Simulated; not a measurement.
# ScAl: response to uniaxial strain along c

One table from this session's results is given with a row withheld; the runs are named, their logs left out.

Computed with an electronic-structure code (DFT PBE, scalar-relativistic, plane waves, PAW, unless a step's input says otherwise).

2 further runs of the same task are left out: 2 set aside as unsound or not needed.

## The system as given

The structure is cubic, space group Pm-3m (No. 221). Conventional cell: a = 3.379 Å, b = 3.379 Å, c = 3.379 Å, α = 90.00°, β = 90.00°, γ = 90.00°. Sc (site symmetry m-3m) is surrounded by 8 Al at 2.93 Å. Around Al (site symmetry m-3m) lie 8 Sc at 2.93 Å.

Structure file:

```
CELL_PARAMETERS angstrom
3.37910 0.00000 0.00000
0.00000 3.37910 0.00000
0.00000 0.00000 3.37910
ATOMIC_POSITIONS crystal
Sc 0.50000 0.50000 0.50000
Al 0.00000 0.00000 0.00000
```

It goes back to an entry of the Materials Project, which need not be the stable form.

This cell was relaxed beforehand with the same method: volume 19.29 Å³/atom, gap on the mesh none (metal).

The unstrained cell comes from an earlier run at this level (2 atoms, E(σ→0) -2674.2099 eV, gap none (metal)).

Set-up of the first run:

File input.yaml:

```yaml
crystal:
  lattice:
    - [3.3959949108, 0.0, 0.0]
    - [0.0, 3.3959949108, 0.0]
    - [0.0, 0.0, 3.3115174254]
  atoms:
    - { symbol: Sc, position: [0.5, 0.5, 0.5] }
    - { symbol: Al, position: [0.0, 0.0, 0.0] }
basis:
  ecutwfc: 420
kpoints:
  mp_grid: { grid: [12, 12, 12] }
hamiltonian:
  xc: pbe
scf:
  occupations: { method: gaussian, width: 0.1 }
output:
  forces: true
  stress: true
  eigenvalues: true
relax:
  adjacent_minimum: "off"
  f_tol: 0.008
  max_steps: 40
  cell: { stress_tol: 0.05, fix: [c, angles] }
```

Among the steps run: Strain -2.0 %; The cell strained by +2.0 %; Strain -4.0 %; The cell strained by +4.0 %; Strain -6.0 %; Strain +6.0 %.

One table of the session follows, with a row left open; its other results are not shown here.

Lengths are those of the vectors of the cell that was run; stresses in GPa:

```
strain (%)  ΔE (meV/atom)  a (Å)  b (Å)  c (Å)
      -6.0           10.1  3.467  3.467  3.176
      -4.0            3.9  3.438  3.438  3.244
      -2.0              ?      ?      ?      ?
      +0.0            0.0  3.379  3.379  3.379
      +2.0            0.7  3.350  3.350  3.447
      +4.0            2.6  3.322  3.322  3.514
      +6.0            4.7  3.291  3.291  3.582
```

**Question.** Estimate the row for strain (%) = -2.0.

Worked estimate for «ΔE (meV/atom)». A straight line through the neighbours (-4.0, 3.9) and (0.0, 0.0) gives 3.9 + (0.0 − 3.9) × (-2.0 + 4.0) / (0.0 + 4.0) = 1.9; a parabola fitted to 4 rows on both sides gives 0.8.

The run gave: ΔE (meV/atom): 0.9; a (Å): 3.409; b (Å): 3.409; c (Å): 3.312. In «ΔE (meV/atom)» the line misses by +1.0 and the parabola by -0.1.

ΔE is over the unstrained cell. Stress in GPa, positive in compression, on the Cartesian axes of the input. 

Wall times with 2 atoms in the input: PBE single point, 1.9 s on one thread; PBE cell relaxation (7 runs), 4.8 to 20 s each on 1 to 2 threads. They ran on AMD EPYC 7R43 (Zen 3), where recorded. This isn't a like-for-like benchmark. Some hosts were shared with other jobs. The program was a development build.
